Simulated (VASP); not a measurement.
Wanted: the native input for a VASP 6.6.1 run.

```
Task                   : relaxation of cell and atoms
Functional             : PBE
Potentials or basis    : VASP PAW PBE potentials, release 64 (Zr_sv, H)
Cutoff                 : 600 eV
k mesh                 : 10 × 10 × 10
Occupations            : fermi-dirac, width 0.05 eV
Spin                   : no spin polarisation
Target pressure        : 2 GPa
Further INCAR settings : ALGO = Fast; EDIFF = 1e-07; IBRION = 2; EDIFFG = -0.005; NSW = 40; ISIF = 3
Target pressure        : 2 GPa
```

The structure of ZrH2 lies in POSCAR:

```
ZrH2
1.0
    0.0000000000      2.4092250000      2.4092250000
    2.4092250000      0.0000000000      2.4092250000
    2.4092250000      2.4092250000      0.0000000000
Zr H
1 2
Direct
    0.0000000000      0.0000000000      0.0000000000
    0.2500000000      0.2500000000      0.2500000000
    0.7500000000      0.7500000000      0.7500000000
```

The cell is a database's computed one.

One way to write it, as run:

INCAR

```
SYSTEM = ZrH2
PREC = Accurate ; ENCUT = 600
EDIFF = 1E-7 ; ISMEAR = -1
SIGMA = 0.05 ; LREAL = .False.
LASPH = .True. ; NELM = 80
ALGO = Fast ; ISIF = 3
LWAVE = .False. ; LCHARG = .False.
GGA = PE ; IBRION = 2
NSW = 40 ; EDIFFG = -0.005
PSTRESS = 20
```

KPOINTS

```
regular mesh
0
Gamma
  10 10 10
  0 0 0
```

Potentials or basis: VASP PAW PBE potentials, release 64 (Zr_sv, H).

Launch:

```sh
$ cat potpaw_PBE.64/Zr_sv/POTCAR potpaw_PBE.64/H/POTCAR > POTCAR
$ mpirun -np 1 vasp_std > vasp.out
```

It gave:

```yaml
Relaxed_volume: 9.14 Å³/atom
Relaxed_cell: a = 3.384 Å, b = 3.384 Å, c = 3.384 Å, α = 60.00°, β = 60.00°, γ = 60.00°
Space_group_after_relaxing_to_0.05_Å: Fm-3m (No. 225)
Energy_change_on_relaxing_the_enthalpy_is_what_falls: +0.7 meV/atom
Ionic_steps: 3
Pressure_after_relaxing: 2.0 GPa
Band_gap_on_the_k_mesh: none (metal or under the smearing width)
```

Caveat: the cell is relaxed towards a set pressure, so the enthalpy falls and the energy may rise.

Wall time 2.4 min on 1 thread of Intel(R) Xeon(R) Platinum 8259CL CPU @ 2.50GHz (Skylake/Cascade Lake), with other jobs on the host, peak memory 0.17 GiB.
